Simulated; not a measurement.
Runs of the program on Ge. Symmetry: I4_1/amd, No. 141, tetragonal system. The conventional cell has a = 5.149 Å, b = 5.149 Å, c = 2.795 Å, α = 90.00°, β = 90.00°, γ = 90.00°. Ge (site symmetry -4m2) is surrounded by 6 Ge at 2.67 to 2.79 Å. This isn't the form of Ge at room conditions, which is diamond.

```csv
task,level,cell,cutoff (eV),pressure (GPa)
relaxation of cell and atoms,PBEsol,relaxed to 5 GPa,-,5.0
relaxation of cell and atoms,PBEsol,relaxed to 30 GPa,-,30.0
relaxation of cell and atoms,PBEsol,relaxed to 20 GPa,-,20.0
band structure,PBEsol,as given,255,-0.6
band structure,LDA,as given,255,(a)
band structure,r2SCAN,as given,254,0.6
relaxation of cell and atoms,PBEsol,relaxed,-,0.0
relaxation of cell and atoms,PBEsol,relaxed to 10 GPa,-,10.0
```

Alike in all rows: potentials or basis all-electron LAPW, scalar-relativistic; no spin polarisation; k mesh 11 × 11 × 11; smearing fermi-dirac 0.05 eV; basis error allowed 0.001 eV/atom.

Question: Estimate the missing entries.

Answer: (a) -2.4.

Run times: 8 timed runs behind this (inputs of 2 atoms) needed 32 to 99 s of wall time each (median 74 s), on one thread of Arm Neoverse V1 or Arm Neoverse V2. The hosts were shared, and the program was a development build.
